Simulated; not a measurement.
What DFT gives for YbPb

```
Pb Yb
1.0
     5.06464    0.00000    0.00000
     0.00000    5.06464    0.00000
     0.00000    0.00000    4.42521
Pb Yb
2 2
Cartesian
  0.0000 0.0000 0.0000
  2.5323 2.5323 0.0000
  0.0000 2.5323 2.2126
  2.5323 0.0000 2.2126
```

Method: PBE, no spin polarisation; PAW, plane waves to 420 eV, 5×5×5 Γ-centred mesh, fermi-dirac occupations (width 0.1 eV), atoms fixed.

Problem. What is the formation energy?

Solution. -0.46 eV an atom against the elements' usual phases (free molecules for gases, crystals otherwise, with no correction for O₂ or N₂), so it is bound against them; other compounds may still compete. Relaxing would lower it.

Problem. What happens at the Fermi level?

Solution. It is a metal, with about 2.6 states/eV a cell as the mean within 0.25 eV of the Fermi level, mostly Yb f (38 %), Pb p (28 %) and Yb d (26 %).

Problem. What do density and ELF say about some of the short contacts?

Solution. Pb–Yb at 3.36 Å: least valence density 0.13 e/Å³ and ELF 0.14 there. Pb–Pb at 3.58 Å: least valence density 0.13 e/Å³ and ELF 0.27 there. Yb–Yb at 3.58 Å: least valence density 0.07 e/Å³ and ELF 0.09 there. These are pseudo-fields; inside the PAW spheres they differ from the all-electron ones.

Problem. Give the Bader charges.

Solution. Bader charges in e: Yb +1.13, Pb -1.13. In the mean Yb gives up most and Pb takes most.

Problem. What does the stress say?

Solution. The pressure is 1.6 GPa (compression positive), so with the atoms held at these fractions the cell would first expand.

Origin: a database entry at a rescaled volume. Caveats: no spin polarisation, so a magnetic state may lie lower; f levels without a U or exact exchange are poorly placed.

The run behind this (4 atoms in its input) took 13 s of wall time on one thread (processor not recorded). The program was a development build.
